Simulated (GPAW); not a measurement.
## WC (Qusongite): relaxation of cell and atoms with PBEsol

Crystal: WC (Qusongite).

```
W C
1.0
     2.90650    0.00000    0.00000
    -1.45325    2.51710    0.00000
     0.00000    0.00000    2.83660
W C
1 1
Direct
  0.00000 0.00000 0.00000
  0.66667 0.33333 0.50000
```

* Program: GPAW 26.7.0
* Task: relaxation of cell and atoms
* Functional: PBEsol
* Potentials or basis: PAW data sets generated in the run's folder for this functional
* Cutoff: 800 eV
* Basis: pw
* k mesh: 8 × 8 × 7
* Occupations: fermi-dirac, width 0.05 eV
* Spin: no spin polarisation
* Target pressure: 2 GPa
* Maxiter: 150
* Optimizer: BFGS
* Fmax: 0.02 eV/Å
* Max steps: 60
* Target pressure: 2 GPa
* Convergence: density=1e-05 forces=0.0001

| Quantity | Value |
| --- | --- |
| Relaxed volume | 10.22 Å³/atom |
| Relaxed cell | a = 2.893 Å, b = 2.893 Å, c = 2.820 Å, α = 90.00°, β = 90.00°, γ = 120.00° |
| Space group after relaxing (to 0.05 Å) | P-6m2 (No. 187) |
| Energy change on relaxing (the enthalpy is what falls) | -0.8 meV/atom |
| Ionic steps | 3 |
| Pressure after relaxing | 2.0 GPa |
| Band gap on the k mesh | none (metal or under the smearing width) |

Stress tensor (GPa, compression positive):
```
1.97 0.00 0.00
0.00 1.97 0.00
0.00 0.00 2.16
```

The path:
| step | energy change (eV) | largest force (eV/Å) | pressure (GPa) | volume (Å³) |
| --- | --- | --- | --- | --- |
| 1 | 0.0000 | 0.0000 | -4.08 | 20.75 |
| 2 | -0.0024 | 0.0000 | -0.65 | 20.58 |
| 3 | -0.0017 | 0.0000 | 2.03 | 20.45 |

Final structure:
```yaml
crystal:
  lattice:
    - [2.89339, 0.00000, 0.00000]
    - [-1.44670, 2.50575, 0.00000]
    - [0.00000, 0.00000, 2.82013]
  atoms:
    - { symbol: W, position: [0.00000, 0.00000, 0.00000] }
    - { symbol: C, position: [0.66667, 0.33333, 0.50000] }
```

Levels at points of the mesh, in eV from the Fermi level:
```tsv
k point	band 5	band 6	band 7	band 8	band 9	band 10	band 11	band 12	band 13	band 14
(0.00, 0.00, 0.00)	-14.67	-4.55	-3.55	-3.55	-0.03	3.13	3.13	5.58	5.58	6.36
(0.50, 0.50, 0.00)	-11.27	-7.26	-3.82	-3.80	-0.62	2.22	4.47	4.83	6.82	9.68
```

Wall time 38 s on 1 thread of Arm Neoverse V1, on a shared host, peak memory 0.19 GiB.

Caveat: the real-space grid changes only in steps as the cell moves. Spin-orbit coupling is left out, which matters for the levels of W.
